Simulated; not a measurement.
Computed with DFT PBE, scalar-relativistic, plane waves, PAW. Settings: cutoff 420 eV, Γ-centred meshes spaced at most about 0.3 Å⁻¹, and about 0.25 Å⁻¹ or finer for metals (2π included), Gaussian smearing. No spin polarisation.

Each guess is relaxed in cell and atoms at zero pressure, on a coarse mesh first where it starts far from rest and then on a converged one. The steps can't lower the symmetry of the start, but it can rise. Energies are static (0 K, no zero-point motion).

This guess for GeSe isn't its lowest structure:

Space group P-6m2 (No. 187). a = 3.574 Å, b = 3.574 Å, c = 3.479 Å, α = 90.00°, β = 90.00°, γ = 120.00°
```
atom  site  symmetry       x       y       z
  Ge    1a      -6m2  0.0000  0.0000  0.0000
  Se    1f      -6m2  0.6667  0.3333  0.5000
```

**Question.** What does it relax into?

**Answer.** P-6m2 at 19.2 Å³/atom → P-6m2 (tungsten carbide type) at 23.0 Å³/atom. Conventional cell: a = 3.801 Å, c = 3.671 Å. Around Ge lie 6 Se at 2.86 Å; Se has 6 Ge at 2.86 Å.

```cif
data_structure
_symmetry_space_group_name_H-M 'P-6m2'
_symmetry_Int_Tables_number 187
_cell_length_a 3.8013
_cell_length_b 3.8013
_cell_length_c 3.6710
_cell_angle_alpha 90.000
_cell_angle_beta 90.000
_cell_angle_gamma 120.000
_cell_volume 45.94
loop_
_atom_site_label
_atom_site_type_symbol
_atom_site_symmetry_multiplicity
_atom_site_Wyckoff_symbol
_atom_site_fract_x
_atom_site_fract_y
_atom_site_fract_z
_atom_site_occupancy
Ge1 Ge 1 a 0.00000 0.00000 0.00000 1
Se1 Se 1 f 0.66667 0.33333 0.50000 1
```

**Question.** Compare it with the lowest GeSe structure at this level.

**Answer.** It lies 181 meV/atom above the lowest of the 11 forms computed, a structure that the Crystallography Open Database (COD) lists, of the GeS type. Space group Pnma (No. 62), orthorhombic, a = 11.196 Å, b = 3.879 Å, c = 4.534 Å. Ge has 3 Se at 2.59–2.60 Å; Se has 3 Ge at 2.59–2.60 Å. That form has 24.6 Å³/atom and a gap of 0.88 eV on its mesh; the guess's end has none. Counting Se atoms around Ge (those within 1.25 times the shortest such distance or 1.15 times the sum of covalent radii; the shortest distance is added where it is long for a bond), the guess's end has Ge 6 from 2.9 Å and the lowest form has Ge 3.

Weakly bound directions are ill-defined at this level, which has no dispersion term (Pnma), and this can change margins and order among such cells. Kohn–Sham gaps at this level usually fall short of measured ones. The zero gap of P-6m2 may come from the functional, which often closes small gaps. Some candidate types were left out of the draw beforehand, so a known form may be missing.
